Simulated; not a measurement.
TiO (P6_3/mmc), a sublattice moved along a line

Theory: DFT r2SCAN+U, scalar-relativistic, plane waves, PAW. Cutoff 500 eV, Γ-centred 12×12×6 k-points, Gaussian smearing of 0.03 eV. U_eff on d shells: Ti 4 eV. No spin polarisation. Energies are free energies at this smearing, counted from the undisturbed cell; pressure is positive in compression.

The undisturbed cell (relaxed at this level; this form isn't the usual structure):

```
Ti O
1.0
     2.86342    0.00000    0.00000
    -1.43171    2.47980    0.00000
     0.00000    0.00000    5.57054
Ti O
2 2
Direct
  0.33333 0.66667 0.25000
  0.66667 0.33333 0.75000
  0.00000 0.00000 0.00000
  0.00000 0.00000 0.50000
```

Every Ti atom is moved by x along the Cartesian unit vector (0.000, 1.000, 0.000); the cell and all other atoms stay fixed.

```csv
x (Å),ΔE (meV/cell),force along x on the moved atoms (eV/Å),pressure (GPa),gap on the mesh (eV)
-0.5000,1752.0,6.67,31.3,0.00
-0.2500,443.7,3.70,7.4,0.00
0.0000,0.0,0.00,0.0,0.11
0.1250,105.4,-1.73,1.8,0.07
```

Cost: 4 runs of about 6.4 core-minutes in all, on Intel Xeon Processor @ 2.50GHz (Skylake/Cascade Lake) (shared hosts).